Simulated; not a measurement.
# Cs₃Bi: what symmetry allows forces and stress to be

```yaml
crystal:
  lattice:
    - [0.00000, 4.69659, 4.69659]
    - [4.69659, 0.00000, 4.69659]
    - [4.69659, 4.69659, 0.00000]
  atoms:
    - { symbol: Cs, position: [0.25000, 0.25000, 0.25000] }
    - { symbol: Cs, position: [0.75000, 0.75000, 0.75000] }
    - { symbol: Cs, position: [0.52395, 0.52395, 0.47605] }
    - { symbol: Bi, position: [0.00000, 0.00000, 0.00000] }
```

Level of theory: DFT PBE, scalar-relativistic, plane waves, PAW.

Cutoff 420 eV; k points 8×8×8 on the computed 4-atom cell (Γ-centred); Gaussian smearing, width 0.05 eV; no spin polarisation.

This distorted cell has space group I4mm, with 8 operations.

Problem. Without a calculation: in which directions can each atom feel a force?

Solution. A force must be left unchanged by every operation that keeps its atom in place, so it lies in the space that those operations leave fixed. Atoms that the group maps onto each other feel forces of one size.
```csv
atom,site symmetry,operations at the site,equivalent to atom,allowed force (Cartesian)
Cs1,2mm.,4,1,"along (0.00, 0.00, 1.00)"
Cs2,2mm.,4,1,"along (0.00, 0.00, 1.00)"
Cs3,4mm,8,3,"along (0.00, 0.00, 1.00)"
Bi4,4mm,8,4,"along (0.00, 0.00, 1.00)"
```

That leaves 3 independent force components of 12, tied by 1 condition that the forces sum to zero, so 2 remain. A relaxation in this cell that keeps the symmetry moves the atoms in these directions alone.

Problem. And the stress tensor?

Solution. It must be invariant under the point group, which leaves 2 independent components: yz, xz, xy vanish; xx = yy.

Problem. Do the computed values obey this?

Solution. Yes. Forces (eV/Å):
```
Cs1  0.000  0.000  0.097
Cs2  0.000  0.000  0.097
Cs3  0.000  0.000 -0.160
Bi4  0.000  0.000 -0.034
```

Stress (GPa, compression positive, xx yy zz yz xz xy): 0.39 0.39 0.36 0.00 0.00 0.00. The program imposes the same operations on density, forces and stress, so this confirms the analysis and is no independent test of the calculation.

Spin–orbit coupling is left out, which can shift energies with elements as heavy as these.

Cost: the PBE single point behind this (4 atoms in its input) took 55 s of wall time on one thread (processor not recorded). Launch command: `dft run input.yaml --threads 1 --pin off --max-ram 1331MiB --backend cpu --events-out ev --progress --plain --runs-dir out`. The program was a development build.
